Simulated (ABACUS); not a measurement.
# HfBe2 under changes of volume

One of the cells (13.072 Å³/atom); the others are scaled copies at fixed shape and fractional positions:

```xyz
3
Lattice="3.7795 0.0000 0.0000 -1.8898 3.2731 0.0000 0.0000 0.0000 3.1700" Properties=species:S:1:pos:R:3 pbc="T T T"
Hf    0.0000    0.0000    0.0000
Be    1.8898    1.0910    1.5850
Be    0.0000    2.1821    1.5850
```

The cell comes from a database or a generator and needn't be the stable form of this composition.

```yaml
Program: ABACUS 3.10.1
Functional: PBE
Potentials_or_basis: PseudoDojo NC SR 0.4.1 PBE standard
Cutoff: 1211 eV
Density_cutoff: 4844 eV
Basis: plane waves
k_mesh: 8 × 8 × 8
Occupations: fermi-dirac, width 0.05 eV
Spin: no spin polarisation
```

```tsv
volume (Å³/atom)	energy over the lowest point (meV/atom)	pressure (GPa)
12.287	26.72	10.2
12.549	12.76	6.9
12.810	4.01	3.9
13.072	0.00	1.1
13.333	?	?
13.595	4.53	-3.7
13.856	12.33	-5.8
```

Question: What does the run at 13.333 Å³/atom give?

Answer: Energy over the lowest point 0.30 meV/atom; pressure -1.4 GPa.

Worked out: A Birch-Murnaghan fit of order 3 (a polynomial in V^(-2/3)) to the other rows has its minimum at 13.18 Å³/atom with B0 = V·E''(V) = 128 GPa and B' = 3.7 at fixed shape and positions, which overstates the stiffness. It gives 0.29 meV/atom at 13.333 Å³/atom, against the run's 0.30, and -dE/dV = -1.4 GPa, against -1.4.

Energies are extrapolated to zero smearing.

Cost: 7 timed runs behind this (PBE equation of state; inputs of 3 atoms) took 8.3 to 11 s of wall time each (median 8.5 s), on 4 MPI ranks of Intel Xeon Platinum 8488C (Sapphire Rapids). Launch command: `OMP_NUM_THREADS=1 mpirun -np 4 abacus > log`. The hosts were shared with other jobs.
